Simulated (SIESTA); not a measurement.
**CaNi2 under changes of volume**

One of the cells (15.073 Å³/atom); the others are scaled copies at fixed shape and fractional positions:

```
CELL_PARAMETERS angstrom
0.00000 3.56266 3.56266
3.56266 0.00000 3.56266
3.56266 3.56266 0.00000
ATOMIC_POSITIONS crystal
Ni 0.12500 0.12500 0.62500
Ni 0.12500 0.62500 0.12500
Ni 0.62500 0.12500 0.12500
Ni 0.12500 0.12500 0.12500
Ca 0.75000 0.75000 0.75000
Ca 0.50000 0.50000 0.50000
```

The cell is a database's computed one.

* Program: SIESTA 5.4.2
* Functional: LDA
* Potentials or basis: PseudoDojo 0.4 standard (LDA files)
* Basis: DZP (energy shift 0.002 Ry; d shell added on Ca)
* Grid cutoff: 800 Ry
* Energy shift: 0.002 Ry
* k mesh: 5 × 5 × 5
* Occupations: fermi-dirac, width 0.05 eV
* Spin: collinear spin, ferromagnetic start
* Starting moments: [1.0, 1.0, 1.0, 1.0, 0.0, 0.0] μB

```csv
volume (Å³/atom),energy over the lowest point (meV/atom),pressure (GPa)
14.169,0.00,-2.1
14.470,6.29,-4.3
14.772,16.31,-6.2
15.073,29.80,-8.0
15.375,46.33,-9.4
15.676,65.56,-10.8
15.978,?,?
```

What does the run at 15.978 Å³/atom give?

Energy over the lowest point 87.25 meV/atom; pressure -12.1 GPa.

Worked out: A Birch-Murnaghan fit of order 3 (a polynomial in V^(-2/3)) to the other rows has its minimum at 13.88 Å³/atom, just outside them, with B0 = V·E''(V) = 114 GPa and B' = 4.0. It gives 87.33 meV/atom at 15.978 Å³/atom, against the run's 87.25, and -dE/dV = -12.2 GPa, against -12.1.

Energies are extrapolated to zero smearing.

Caveats: semicore shells carry a single zeta, which can move pressures by several GPa and volumes by a few percent; the basis of atomic orbitals isn't converged, which shifts pressures, moduli and gaps.

Timing: 7 timed runs behind this (LDA single point; inputs of 6 atoms) took 5.1 to 6.6 min of wall time each (median 5.4 min), on one thread of Arm Neoverse V1. Launch command of the longest: `siesta CaNi2.fdf > CaNi2.out 2>&1`. The hosts were shared, so the times are rough.
